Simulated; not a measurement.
Runs of the program on Co3Mo. Symmetry: P6_3/mmc, No. 194, hexagonal system. Conventional cell: a = 5.125 Å, b = 5.125 Å, c = 4.112 Å, α = 90.00°, β = 90.00°, γ = 120.00°. Around Mo (site symmetry -6m2) lie 12 Co at 2.55 to 2.56 Å. Co (site symmetry mm2) has 8 Co at 2.50 to 2.62 Å and 4 Mo at 2.55 to 2.56 Å as nearest neighbours.

```csv
spin,fixed moment (μB),pressure (GPa),moment (μB),largest force (eV/Å)
"collinear, program default start",0.0,(a),0.00,(b)
"collinear, ferromagnetic start",17.5,23.0,17.50,0.54
"collinear, ferromagnetic start",14.0,11.3,14.00,0.26
"collinear, ferromagnetic start",3.5,-12.0,3.50,0.03
"collinear, ferromagnetic start",10.5,1.9,10.50,0.15
```

Alike in all rows: task single point; level PBEsol; potentials or basis built-in PAW; cell as given; k mesh 5 × 5 × 6; cutoff (eV) 420; smearing fermi-dirac 0.05 eV.

Q: Fill in the values left out.

A: (a) -14.4; (b) 0.10.

Caveats: the total moment is fixed, so each spin has its own Fermi level; the PAW data sets come from PBE, with cores solved anew for the run's functional, which leaves a small shift of forces and pressure; the thresholds are loose for stress; the starting moments weren't kept (some runs).

Timing: 5 timed runs behind this (PBEsol single point; inputs of 8 atoms) took 5.3 to 12 s of wall time each (median 9 s), on 4 threads of Arm Neoverse V1. Launch command: `dft run input.yaml --threads 4 --pin off --max-ram 11264MiB --backend cpu --events-out ev --progress --plain --runs-dir out`. The hosts were shared, so the times are rough. The program was a development build.
